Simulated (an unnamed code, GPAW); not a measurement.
K₂SnCl₆: GLLB-SC, run from Python

These are simulated results from GPAW 26.7.0, not measurements. The cell began as a measured structure and was relaxed with r2SCAN+rVV10 in plane waves (unnamed code). All runs are without spin polarisation.

Space group Fm-3m (No. 225), cubic; a = 9.884 Å in the conventional setting, 26.83 Å³ an atom. Around K lie 12 Cl at 3.49 Å; around Sn lie 6 Cl at 2.44 Å; around Cl lie 1 Sn at 2.44 Å and 4 K at 3.49 Å.

GLLB-SC is a model potential. Its fundamental gap is the Kohn-Sham gap plus a derivative discontinuity, which the script evaluates at the band edges among the listed k points. Its total energy isn't variational and serves nothing here.

Input script:

```python
import json
from ase import Atoms
from gpaw import GPAW, PW, FermiDirac

atoms = Atoms(['K', 'K', 'Sn', 'Cl', 'Cl', 'Cl', 'Cl', 'Cl', 'Cl'],
              cell=[[0.0, 4.94221718, 4.94221718], [4.94221718, 0.0, 4.94221718], [4.94221718, 4.94221718, 0.0]],
              scaled_positions=[[0.25, 0.25, 0.25], [0.75, 0.75, 0.75], [0.0, 0.0, 0.0], [0.753516105, 0.246483895, 0.246483895], [0.246483895, 0.753516105, 0.246483895], [0.246483895, 0.753516105, 0.753516105], [0.753516105, 0.246483895, 0.753516105], [0.246483895, 0.246483895, 0.753516105], [0.753516105, 0.753516105, 0.246483895]],
              pbc=True)
calc = GPAW(mode=PW(400), xc='GLLBSC', kpts={'size': (4, 4, 4), 'gamma': True},
            occupations=FermiDirac(0.02), maxiter=100, legacy_gpaw=True, txt='gpaw.txt')
atoms.calc = calc
res = {'energy': atoms.get_potential_energy(force_consistent=True)}
res['electrons'] = calc.get_number_of_electrons()
res['k'] = calc.get_ibz_k_points().tolist()
res['levels'] = [calc.get_eigenvalues(kpt=i).tolist() for i in range(len(res['k']))]
points = [[0.0, 0.0, 0.0], [0.5, 0.0, 0.5], [0.625, 0.25, 0.625], [0.375, 0.375, 0.75], [0.5, 0.5, 0.5], [0.5, 0.25, 0.75]]
bands = calc.fixed_density(kpts=points, symmetry='off', nbands=round(res['electrons']) // 2 + 6, convergence={'bands': -2}, txt='bands.txt')
res['points'] = [bands.get_eigenvalues(kpt=i).tolist() for i in range(len(points))]
homo, lumo = bands.get_homo_lumo()
potential = calc.hamiltonian.xc.response.calculate_discontinuity_potential(homo, lumo)
res['discontinuity'] = bands.hamiltonian.xc.response.calculate_discontinuity(potential)
json.dump(res, open('results.json', 'w'))
print('free energy (eV):', round(res['energy'], 5))
```

Command: `python run.py`.

The log gpaw.txt, trimmed of paths, versions and times, then the last line on the terminal. An iter line gives the energy in eV and the logarithms of the changes of orbitals (plane waves alone) and density (c: converged):

```
___ ___ ___ _ _ _
 |   |   |_  | | | |

 | | | | | . | | | |

 |__ |  _|___|_____|  26.7.0
 |___|_|

Input parameters:
  kpts: {gamma: True,
         size: (4, 4, 4)}
  maxiter: 100
  mode: {ecut: 400.0,
         name: pw}
  occupations: {fixmagmom: False,
                name: fermi-dirac,
                width: 0.02}
  xc: GLLBSC

System changes: positions, numbers, cell, pbc, initial_charges, initial_magmoms

Initialize ...

species:
  K:
    name:    Potassium
    Z:       19.0
    valence: 9
    core:    10
    charge:  0.0  # [|e|]
    compensation charges:
      type: gauss
      rc: 0.35  # [Å]
      lmax: 2
    cutoffs:
      filter: 1.91  # [Å]
      core: 1.27  # [Å]
    projectors
    | kind |    occ | energy [eV] | rcut [Å] |

    |------|--------|-------------|----------|

    |   3s |  2.000 |     -35.517 |    1.122 |

    |   4s |  1.000 |      -3.176 |    1.122 |

    |   3p |  6.000 |     -18.819 |    1.106 |

    |    p |        |       8.392 |    1.106 |

    |    d |        |       0.000 |    0.937 |

    Using partial waves for K as LCAO basis

  Sn:
    name:    Tin
    Z:       50.0
    valence: 14
    core:    36
    charge:  0.0  # [|e|]
    compensation charges:
      type: gauss
      rc: 0.38  # [Å]
      lmax: 2
    cutoffs:
      filter: 2.23  # [Å]
      core: 2.35  # [Å]
    projectors
    | kind |    occ | energy [eV] | rcut [Å] |

    |------|--------|-------------|----------|

    |   5s |  2.000 |     -11.581 |    1.201 |

    |   5p |  2.000 |      -5.035 |    1.270 |

    |   4d | 10.000 |     -27.256 |    1.185 |

    |    s |        |      15.630 |    1.201 |

    |    p |        |      22.176 |    1.270 |

    |    d |        |      -0.045 |    1.185 |

    Using partial waves for Sn as LCAO basis

  Cl:
    name:    Chlorine
    Z:       17.0
    valence: 7
    core:    10
    charge:  0.0  # [|e|]
    compensation charges:
      type: gauss
      rc: 0.25  # [Å]
      lmax: 2
    cutoffs:
      filter: 1.40  # [Å]
      core: 1.49  # [Å]
    projectors
    | kind |    occ | energy [eV] | rcut [Å] |

    |------|--------|-------------|----------|

    |   3s |  2.000 |     -24.525 |    0.794 |

    |   3p |  5.000 |     -12.463 |    0.794 |

    |    s |        |       2.686 |    0.794 |

    |    p |        |      14.748 |    0.794 |

    |    d |        |       0.000 |    0.794 |

    Using partial waves for Cl as LCAO basis

Reference energy: -275869.104178  # eV

Spin-paired calculation

Convergence criteria:
 Maximum [total energy] change in last 3 cyles: 0.0005 eV / valence electron
 Maximum integral of absolute [dens]ity change: 0.0001 electrons / valence electron
 Maximum integral of absolute [eigenst]ate change: 4e-08 eV^2 / valence electron
 Maximum number of scf [iter]ations: 100
 (Square brackets indicate name in SCF output, whereas a 'c' in
 the SCF output indicates the quantity has converged.)

Symmetries present (total): 48

  ( 1  0  0)  ( 1  0  0)  ( 1  0  0)  ( 1  0  0)  ( 1  0 -1)  ( 1  0 -1)
  ( 1  0 -1)  ( 1 -1  0)  ( 0  1  0)  ( 0  0  1)  ( 1  0  0)  ( 1 -1  0)
  ( 1 -1  0)  ( 1  0 -1)  ( 0  0  1)  ( 0  1  0)  ( 1 -1  0)  ( 1  0  0)

  ( 1  0 -1)  ( 1  0 -1)  ( 1 -1  0)  ( 1 -1  0)  ( 1 -1  0)  ( 1 -1  0)
[... 20 lines left out ...]
  ( 0  1  0)  ( 0  1 -1)  (-1  0  1)  (-1  0  0)  ( 0  0  1)  ( 0 -1  1)
  ( 0  1 -1)  ( 0  1  0)  (-1  0  0)  (-1  0  1)  ( 0 -1  1)  ( 0  0  1)

  (-1  0  1)  (-1  0  1)  (-1  0  0)  (-1  0  0)  (-1  0  0)  (-1  0  0)
  (-1  1  0)  (-1  0  0)  ( 0  0 -1)  ( 0 -1  0)  (-1  1  0)  (-1  0  1)
  (-1  0  0)  (-1  1  0)  ( 0 -1  0)  ( 0  0 -1)  (-1  0  1)  (-1  1  0)

64 k-points: 4 x 4 x 4 Monkhorst-Pack grid + [1/8,1/8,1/8]
8 k-points in the irreducible part of the Brillouin zone
       k-points in crystal coordinates                weights
   0:     0.00000000    0.00000000    0.00000000          1/64
   1:     0.25000000    0.25000000    0.00000000          6/64
   2:     0.25000000    0.25000000    0.25000000          8/64
   3:     0.50000000    0.25000000   -0.25000000          6/64
   4:     0.50000000    0.25000000    0.25000000         12/64
   5:     0.50000000    0.50000000    0.00000000          3/64
   6:     0.50000000    0.50000000    0.25000000         24/64
   7:     0.50000000    0.50000000    0.50000000          4/64

Wave functions: Plane wave expansion
  Cutoff energy: 400.000 eV
  Number of coefficients (min, max): 4360, 4398
  Pulay-stress correction: 0.000000 eV/Ang^3 (de/decut=0.000000)
  Using FFTW library
  ScaLapack parameters: grid=1x1, blocksize=None
  Wavefunction extrapolation:
    Improved wavefunction reuse through dual PAW basis

Occupation numbers: Fermi-Dirac:
  width: 0.0200  # eV

Eigensolver
   Davidson(niter=2)

Densities:
  Coarse grid: 35*35*35 grid
  Fine grid: 70*70*70 grid
  Total Charge: 0.000000

Density mixing:
  Method: separate
  Backend: msr1
  Linear mixing parameter: 0.05
  old densities: 10
  Width of damping distribution: 1.1
  Damping of long wavelength oscillations: 20

Hamiltonian:
  XC and Coulomb potentials evaluated on a 70*70*70 grid
  Using the GLLBSC Exchange-Correlation functional
  External potential:
    NoExternalPotential

XC parameters: GLLBSC functional being used consists of
  -----------------------------------------------------------------------
  | Weight | Module     | Description                                   |

  -----------------------------------------------------------------------
  |  1.000 | SCREENING  | GGA_X_PBE_SOL with 2 nearest neighbor stencil |

  |  1.000 | RESPONSE   | eps=0.0500 eV                                 |

  |  1.000 | XC         | GGA_C_PBE_SOL with 2 nearest neighbor stencil |

  -----------------------------------------------------------------------

Total number of cores used: 1

Number of atoms: 9
Number of atomic orbitals: 43
Number of bands in calculation: 43
Number of valence electrons: 74
Bands to converge: occupied

... initialized

Initializing position-dependent things.

Density initialized from atomic densities
Creating initial wave functions:
  43 bands from LCAO basis set
Positions:
   0 K      2.471109    2.471109    2.471109    ( 0.0000,  0.0000,  0.0000)
   1 K      7.413326    7.413326    7.413326    ( 0.0000,  0.0000,  0.0000)
   2 Sn     0.000000    0.000000    0.000000    ( 0.0000,  0.0000,  0.0000)
   3 Cl     2.436354    4.942217    4.942217    ( 0.0000,  0.0000,  0.0000)
   4 Cl     4.942217    2.436354    4.942217    ( 0.0000,  0.0000,  0.0000)
   5 Cl     7.448080    4.942217    4.942217    ( 0.0000,  0.0000,  0.0000)
   6 Cl     4.942217    7.448080    4.942217    ( 0.0000,  0.0000,  0.0000)
   7 Cl     4.942217    4.942217    2.436354    ( 0.0000,  0.0000,  0.0000)
   8 Cl     4.942217    4.942217    7.448080    ( 0.0000,  0.0000,  0.0000)

Unit cell:
           periodic     x           y           z      points  spacing
  1. axis:    yes    0.000000    4.942217    4.942217    35     0.1631
  2. axis:    yes    4.942217    0.000000    4.942217    35     0.1631
  3. axis:    yes    4.942217    4.942217    0.000000    35     0.1631

  Lengths:   6.989351   6.989351   6.989351
  Angles:   60.000000  60.000000  60.000000

Effective grid spacing dv^(1/3) = 0.1779

iter:   1   -37.448857
iter:   2   -35.903485   -1.13  -1.26
iter:   3   -33.319688   -1.47  -1.26
iter:   4   -32.518224   -1.79  -1.42
iter:   5   -32.155363   -1.68  -1.42
iter:   6   -31.770349   -2.66  -1.88
iter:   7   -31.731507   -3.66  -2.11
iter:   8   -31.742074   -3.78  -2.24
iter:   9   -31.739135c  -4.64  -2.97
iter:  10   -31.740083c  -5.22  -3.35
iter:  11   -31.741607c  -6.01  -4.04c
iter:  12   -31.742026c  -6.73  -4.44c
iter:  13   -31.741795c  -7.40c -4.49c

Converged after 13 iterations.

Energy contributions relative to reference atoms: (reference = -275869.104178)

Kinetic:        +95.056925
Potential:      -84.476819
External:        +0.000000
XC:             -40.943470
Entropy (-ST):   -0.000000
Local:           -1.378431
SIC:             +0.000000
--------------------------
Free energy:    -31.741795
Extrapolated:   -31.741795

GLLBSC response reference energy: -1.33109 eV (from HOMO)

Showing only first 2 kpts
 Kpt  Band  Eigenvalues  Occupancy
  0    35     -1.33051    2.00000
  0    36     -1.33050    2.00000
  0    37      1.87538    0.00000
  0    38      5.67777    0.00000

  1    35     -1.66531    2.00000
  1    36     -1.33705    2.00000
  1    37      2.46742    0.00000
  1    38      6.36459    0.00000

Fermi level: -0.54082

Gap: 3.206 eV
Transition (v -> c):
  (s=0, k=0, n=36, [0.00, 0.00, 0.00]) -> (s=0, k=0, n=37, [0.00, 0.00, 0.00])
No difference between direct/indirect transitions

free energy (eV): -31.74179
```

The gap in the log is over the mesh alone; results.json adds the listed points. GLLB-SC gives a gap of 4.55 eV (3.206 eV Kohn-Sham over the listed points plus 1.345 eV discontinuity). On the same cell, plane-wave PBE (unnamed code, 4×4×4 k points and the special points) gives a gap of 2.42 eV and r2SCAN a gap of 2.89 eV; on shared hosts these took about 7.9 and 21 core-seconds on the 9-atom cell. Spin-orbit coupling, left out in all these runs, can cut or reorder the gap by tenths of an eV, up to about 1 eV with Pb or Bi.

Spin-orbit coupling is left out.
